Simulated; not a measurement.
# RbAu: a single-point run

Aim: a sound single-point run of RbAu. The structure is shown as the input types it.

Method: DFT, PBE, PAW with the program's default frozen-core files, fully relativistic files with spin-orbit coupling.

## (1) The structure to begin with

The structure is cubic, space group Pm-3m (No. 221). Conventional cell: a = 4.098 Å, b = 4.098 Å, c = 4.098 Å, α = 90.00°, β = 90.00°, γ = 90.00°. Rb (site symmetry m-3m) is surrounded by 8 Au at 3.55 Å. Au (site symmetry m-3m) has 8 Rb at 3.55 Å as nearest neighbours.

Structure file:

```
CELL_PARAMETERS angstrom
4.09800 0.00000 0.00000
0.00000 4.09800 0.00000
0.00000 0.00000 4.09800
ATOMIC_POSITIONS crystal
Rb 0.50000 0.50000 0.50000
Au 0.00000 0.00000 0.00000
```

## (2) The calculation

input.yaml

```yaml
crystal:
  lattice:
    - [4.098, 0.0, 0.0]
    - [0.0, 4.098, 0.0]
    - [0.0, 0.0, 4.098]
  atoms:
    - { symbol: Rb, position: [0.5, 0.5, 0.5] }
    - { symbol: Au, position: [0.0, 0.0, 0.0] }
kpoints:
  mp_grid: { grid: [9, 9, 9] }
  band_path:
    path:
      - [0.0, 0.0, 0.0]
      - [0.0, 0.5, 0.0]
      - [0.5, 0.5, 0.0]
      - [0.0, 0.0, 0.0]
      - [0.5, 0.5, 0.5]
      - [0.0, 0.5, 0.0]
      - [0.5, 0.5, 0.5]
      - [0.5, 0.5, 0.0]
    npoints: 5
scf:
  occupations: { method: fermi_dirac, width: 0.05 }
  mixing: { algorithm: broyden, beta: 0.95, ndim: 1, preconditioner: none }
  max_iter: 75
hamiltonian:
  xc: pbe
  pseudopotentials: { kind: paw_fr }
output:
  forces: true
  stress: true
  eigenvalues: true
  efg: { contact_densities: true }
magnetization:
  noncollinear: true
  spin_orbit: true
```

Command:

```
$ dft run input.yaml --threads 1 --pin off --max-ram 2048MiB --backend cpu --events-out ev --progress --plain --runs-dir out
```

What happens when this is run?

The run converged and reported no error. Convergence says nothing about whether the input makes sense.

Look at the input: scf.mixing.algorithm is broyden; scf.mixing.beta is 0.95; scf.mixing.ndim is 1; scf.mixing.preconditioner is none. What could go wrong: mixing too aggressive. Here it converged all the same; such a setting changes the road, not the converged state. Several mixing settings were changed at once, so this run can't tell how much each is to blame.

Run again and compare: delete scf.mixing.algorithm, scf.mixing.beta, scf.mixing.ndim and scf.mixing.preconditioner (the default then holds).

Of two timed runs behind this (inputs of 2 atoms), the shorter took 31 s of wall time and the longer 33 s, on one thread of Arm Neoverse V2. The hosts were shared, so the times are rough. The program was a development build.
